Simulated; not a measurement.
TiNi: the effect of functional

Crystal: TiNi.

```xyz
4
Lattice="3.8219 0.0000 0.0000 0.0000 3.8219 0.0000 0.0000 0.0000 3.6362" Properties=species:S:1:pos:R:3 pbc="T T T"
Ni    0.0000    0.0000    0.0000
Ni    1.9110    1.9110    0.0000
Ti    1.9110    0.0000    1.8879
Ti    0.0000    1.9110    1.7483
```

The cell comes from a database or a generator and needn't be the stable form of this composition.

Alike in all runs:

```yaml
Program: an electronic-structure code
Task: band structure
Potentials_or_basis: all-electron LAPW, scalar-relativistic
Cutoff: 258 eV (chosen from the basis error)
Basis_error_allowed: 0.002 eV/atom
k_mesh: 7 × 7 × 7
Occupations: fermi-dirac, width 0.05 eV
Spin: collinear spin, ferromagnetic start
Starting_moments: "[1.0, 1.0, 1.0, 1.0] μB"
```

Question: One run gave: pressure -5.2 GPa; moment 0.00 μB; largest force 0.10 eV/Å. Which functional did it use?
A. PBEsol
B. r2SCAN
C. LDA

Answer: A.

```tsv
functional	pressure (GPa)	moment (μB)	largest force (eV/Å)
PBEsol	-5.2	0.00	0.10
LDA	-10.9	0.00	0.06
r2SCAN	-1.4	1.25	0.19
```

Caveats: the starting moments weren't kept (some runs).

Wall time of the runs with 4 atoms in the input: LDA band structure, 30 s; PBEsol band structure, 34 s; r2SCAN band structure, 44 s. They ran on 4 threads of Arm Neoverse V1. Each time covers all that its run computed. The hosts were shared, so the times are rough. The program was a development build.
